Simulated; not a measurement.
BiClO: experiment and calculation

**Measured values to compare with.**

From a printed reference work, data compilation, for a bulk crystal of BiClO: lattice constant a 3.883 Å; lattice constant c 7.347 Å.

The results are compared with them further down.

All numbers below come from DFT PBE, scalar-relativistic, plane waves, PAW.

Plane waves to 420 eV, a k mesh through Γ of 6×6×4 on the computed 6-atom cell and Gaussian smearing (0.02 eV); no spin polarisation.

Relaxed structure, symmetry kept:

```cif
data_structure
_symmetry_space_group_name_H-M 'P4/nmm:1'
_symmetry_Int_Tables_number 129
_cell_length_a 3.9109
_cell_length_b 3.9109
_cell_length_c 8.1080
_cell_angle_alpha 90.000
_cell_angle_beta 90.000
_cell_angle_gamma 90.000
_cell_volume 124.01
loop_
_atom_site_label
_atom_site_type_symbol
_atom_site_symmetry_multiplicity
_atom_site_Wyckoff_symbol
_atom_site_fract_x
_atom_site_fract_y
_atom_site_fract_z
_atom_site_occupancy
Bi1 Bi 2 c 0.50000 0.00000 0.34242 1
Cl1 Cl 2 c 0.00000 0.50000 0.17084 1
O1 O 2 b 0.00000 0.00000 0.50000 1
```

* Space group: P4/nmm (No. 129)
* Volume per atom: 20.67 Å³
* Formation energy from the elements' standard states (uncorrected): -1.262 eV/atom
* Kohn–Sham band gap: 2.61 eV, indirect from (0.000, 0.417, -0.500) to Z
* Löwdin character of the top 1 eV of the valence band: Cl 3p 62 %, O 2p 30 %
* Löwdin character of the lowest 1 eV of the conduction band: Bi 6p 74 %, O 2s 9 %
* Electron masses at the edge by Cartesian direction of the standard setting (m_e; degenerate bands sorted by energy; no spin-orbit coupling): x: 0.28; y: 0.28; z: 1.7
* Hole masses at the edge by Cartesian direction of the standard setting (m_e; degenerate bands sorted by energy; no spin-orbit coupling): x: 0.66; y: 1.0; z: 4.7
* Electronic dielectric constant xx, yy, zz of the standard setting (independent particles): 6.5, 6.5, 5.3
* Bader charges (e): Bi (2 in the cell) 1.85, Cl (2 in the cell) -0.67, O (2 in the cell) -1.17

Spin-orbit coupling is left out, which matters for the bands of heavy elements. Each cell of BiClO holds layers, and where no dispersion correction was added their binding is poorly described.

Measured lattice constant a of BiClO: 3.883 Å (a printed reference work, data compilation). This calculation gives 3.911 Å (+0.7 %). Measured lattice constant c of BiClO: 7.347 Å (a printed reference work, data compilation). This calculation gives 8.108 Å (+10.4 %). So large a difference can come from the functional (as between layers that it hardly binds), but also from another choice of axes, another phase or a misread value. The calculation is for 0 K without zero-point motion.

Cost: 15 of the runs behind this (inputs of 2 to 6 atoms) needed 5.9 s to 2.2 min of wall time each (median 37 s), on one thread of Arm Neoverse V2 (where recorded). Of these: PBE cell relaxation, 15 s; PBE fixed-volume relaxation (7 runs), 35 to 45 s each; PBE single point, 68 s. Launch command of the longest: `dft run input.yaml --threads 1 --pin off --max-ram 2560MiB --backend cpu --events-out ev --progress --plain --runs-dir out`. This isn't a like-for-like benchmark. Some hosts were shared, so the times are rough. The program was a development build.
